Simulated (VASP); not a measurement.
The system is HfPbO3.

```
Pb Hf O
1.0
     4.15548    0.00000    0.00000
     0.00000    4.15548    0.00000
     0.00000    0.00000    4.15548
Pb Hf O
1 1 3
Direct
  0.00000 0.00000 0.00000
  0.50000 0.50000 0.50000
  0.50000 0.50000 0.00000
  0.50000 0.00000 0.50000
  0.00000 0.50000 0.50000
```

The cell comes from a database or a generator and needn't be the stable form of this composition.

* Program: VASP 6.6.1
* Task: relaxation of cell and atoms
* Functional: LDA
* Potentials or basis: VASP PAW LDA potentials, release 64 (Pb_d, Hf_pv, O)
* Cutoff: 600 eV
* k mesh: 6 × 6 × 6
* Occupations: gaussian, width 0.02 eV
* Spin: no spin polarisation

At the start: pressure -10.1 GPa; volume 14.35 Å³/atom.

Question: How do energy, volume and symmetry change on relaxing?

Answer: Over 4 steps the energy falls by 27.5 meV/atom and the volume is 13.52 Å³/atom (-5.8 %); space group Pm-3m (No. 221, to 0.05 Å).

The path:
| step | energy change (eV) | largest force (eV/Å) | pressure (GPa) | volume (Å³) |
| --- | --- | --- | --- | --- |
| 1 | 0.0000 | 0.0000 | -10.08 | 71.76 |
| 2 | 0.1014 | 0.0000 | 16.84 | 62.79 |
| 3 | -0.1374 | 0.0000 | -0.20 | 67.70 |
| 4 | -0.1375 | 0.0000 | 0.02 | 67.62 |

Final structure:
```yaml
crystal:
  lattice:
    - [4.07398, 0.00000, 0.00000]
    - [0.00000, 4.07398, 0.00000]
    - [0.00000, 0.00000, 4.07398]
  atoms:
    - { symbol: Pb, position: [0.00000, 0.00000, 0.00000] }
    - { symbol: Hf, position: [0.50000, 0.50000, 0.50000] }
    - { symbol: O, position: [0.50000, 0.50000, 0.00000] }
    - { symbol: O, position: [0.50000, 0.00000, 0.50000] }
    - { symbol: O, position: [0.00000, 0.50000, 0.50000] }
```

The LDA cell relaxation behind this (5 atoms in its input) took 54 s of wall time on 2 MPI ranks of Intel Xeon Platinum 8488C (Sapphire Rapids). The command was `mpirun -np 2 vasp_std > vasp.out`. The host was shared, so the time is rough.
